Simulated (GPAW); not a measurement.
Set up this calculation in GPAW 26.7.0, as an ASE script.

```
Task                : single point
Functional          : PBE
Potentials or basis : GPAW PAW data sets (gpaw-data 1.2.1)
Cutoff              : 450 eV
Basis               : pw
k mesh              : 6 × 6 × 6
Occupations         : fermi-dirac, width 0.05 eV
Spin                : no spin polarisation
Maxiter             : 120
Convergence         : default
```

Crystal: AgI.

```
I Ag
1.0
     0.00000    3.23650    3.23650
     3.23650    0.00000    3.23650
     3.23650    3.23650    0.00000
I Ag
1 1
Cartesian
  4.8548 4.8548 4.8548
  0.0000 0.0000 0.0000
```

Measurements of this composition are mostly on another form, of space group No. 229.

One way to write it, as run:

run.py

```python
from ase import Atoms
from ase.dft.bandgap import bandgap
from ase.io import write
from ase.units import GPa
from gpaw import GPAW, PW

atoms = Atoms(['I', 'Ag'],
              cell=[[0.0, 3.2365, 3.2365],
                    [3.2365, 0.0, 3.2365],
                    [3.2365, 3.2365, 0.0]],
              scaled_positions=[[0.75, 0.75, 0.75],
                                [0.0, 0.0, 0.0]],
              pbc=True)

calc = GPAW(mode=PW(450),
            xc='PBE',
            kpts={'size': (6, 6, 6), 'gamma': True},
            occupations={'name': 'fermi-dirac', 'width': 0.05},
            nbands=23,
            maxiter=120,
            txt='gpaw.txt')
atoms.calc = calc
energy = atoms.get_potential_energy()
forces = atoms.get_forces()
stress = atoms.get_stress()
calc.write('gs.gpw')
write('result.traj', atoms)
print(f'Energy: {energy:.6f} eV')
print('Forces (eV/A):')
print(forces.round(4))
print('Stress (GPa):', (stress / GPa).round(3))
print('Fermi level:', round(calc.get_fermi_level(), 4), 'eV')
print(f'Gap: {bandgap(calc)[0]:.4f} eV, direct: {bandgap(calc, direct=True)[0]:.4f} eV')
```

Potentials or basis: GPAW PAW data sets (gpaw-data 1.2.1), pw.

The run is started by

```sh
$ OMP_NUM_THREADS=1 python run.py
```

Results of the run:

```
Pressure               : 2.3 GPa
Band gap on the k mesh : 1.34 eV, direct
```

Caveat: the cutoff is short for stress and forces, so pressures can be off by a GPa or more; spin-orbit coupling is left out, which moves the levels of the heavy elements.

It took 5.9 s on 1 thread of Intel(R) Xeon(R) 6975P-C (Granite Rapids), with other jobs on the host, peak memory 0.15 GiB.
